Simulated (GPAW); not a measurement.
CsAu:

```
Au Cs
1.0
     4.25800    0.00000    0.00000
     0.00000    4.25800    0.00000
     0.00000    0.00000    4.25800
Au Cs
1 1
Direct
  0.00000 0.00000 0.00000
  0.50000 0.50000 0.50000
```

```yaml
Program: GPAW 26.7.0
Task: single point
Functional: PBEsol
Potentials_or_basis: PAW data sets generated in the run's folder for this functional
Cutoff: 600 eV
Basis: pw
k_mesh: 6 × 6 × 6
Occupations: fermi-dirac, width 0.05 eV
Spin: no spin polarisation
```

On this cell: pressure -0.7 GPa; largest force zero by symmetry; band gap on the k mesh 0.83 eV, indirect (least direct gap 1.46 eV).

The same run follows on a disturbed copy (atoms moved at random, drawn with an rms of 0.05 Å):

```
CELL_PARAMETERS angstrom
4.25800 0.00000 0.00000
0.00000 4.25800 0.00000
0.00000 0.00000 4.25800
ATOMIC_POSITIONS crystal
Au 0.99058 0.99502 0.00343
Cs 0.50169 0.50580 0.48972
```

Question: What does the disturbed cell give?

Answer: The energy moves by +1.5 meV/atom; pressure -0.7 GPa; largest force 0.069 eV/Å; band gap on the k mesh 0.85 eV, indirect (least direct gap 1.48 eV).

Forces in eV/Å, atoms in the order of the input:
```
Au   0.037  0.036 -0.046
Cs  -0.037 -0.036  0.046
```

Caveats: with these Cu and Au data sets, volumes or pressures lay over 1.5 % or 2 GPa off other programs in two to four cells of ten; spin-orbit coupling is left out, which moves the levels of the heavy elements.

A k mesh can miss the band edges.

Run times: of two timed runs behind this (PBEsol single point; inputs of 2 atoms), the shorter took 44 s of wall time and the longer 2.6 min, on one thread of Intel Xeon at 2.5 GHz (Skylake/Cascade Lake). The hosts were shared with other jobs.
